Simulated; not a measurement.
**ScAl: phonon runs at many settings, some unsound**

Level of theory: DFT PBE, scalar-relativistic, plane waves, PAW. Plane waves to 420 eV; Γ-centred k mesh 12×12×12; Fermi-Dirac smearing of 0.15 eV. No spin polarisation. Phonons by linear response, acoustic sum rule imposed.

Equilibrium structure at this level:
```
CELL_PARAMETERS angstrom
3.38272 0.00000 0.00000
0.00000 3.38272 0.00000
0.00000 0.00000 3.38272
ATOMIC_POSITIONS crystal
Sc 0.50000 0.50000 0.50000
Al 0.00000 0.00000 0.00000
```

In a metal, frequencies and elastic constants depend on the k mesh and the smearing, soft modes and shear constants most.

At these settings the run gives the optical modes at Γ (cm⁻¹, by rank, those that always equal the one before left out, no LO field; i marks imaginary):
```json
{"setting": "reference run", "mode 1": "278"}
```

One thing at a time is changed: occupations gaussian, width 0.005 eV; k mesh 5×5×5; XC grid level 3; Raman tensors under finite displacements; cutoff 200 eV; symmetry detection off; field response asked for; k mesh 4×4×4; occupations cold, width 0.3 eV; occupations fermi-dirac, width 0.5 eV. Some runs at doubtful settings were capped at 50 to 100 SCF iterations. What does each run give?

Answers

```
                                 setting mode 1
    occupations gaussian, width 0.005 eV                    278
                            k mesh 5×5×5                    277
                         XC grid level 3                    278
Raman tensors under finite displacements input refused
                           cutoff 200 eV                    261
                  symmetry detection off                    278
                field response asked for stopped with an error
                            k mesh 4×4×4                    284
          occupations cold, width 0.3 eV                    278
   occupations fermi-dirac, width 0.5 eV                    281
```
The reference run stands for the crystal at ordinary settings. Unsound on purpose: Raman tensors under finite displacements; field response asked for. Below the recommended cutoff: cutoff 200 eV. No effect at these digits: occupations gaussian, width 0.005 eV; XC grid level 3; symmetry detection off; occupations cold, width 0.3 eV.

Cost: 11 runs of about 3.8 core-minutes in all, on Intel Xeon Platinum 8488C (Sapphire Rapids) (shared hosts).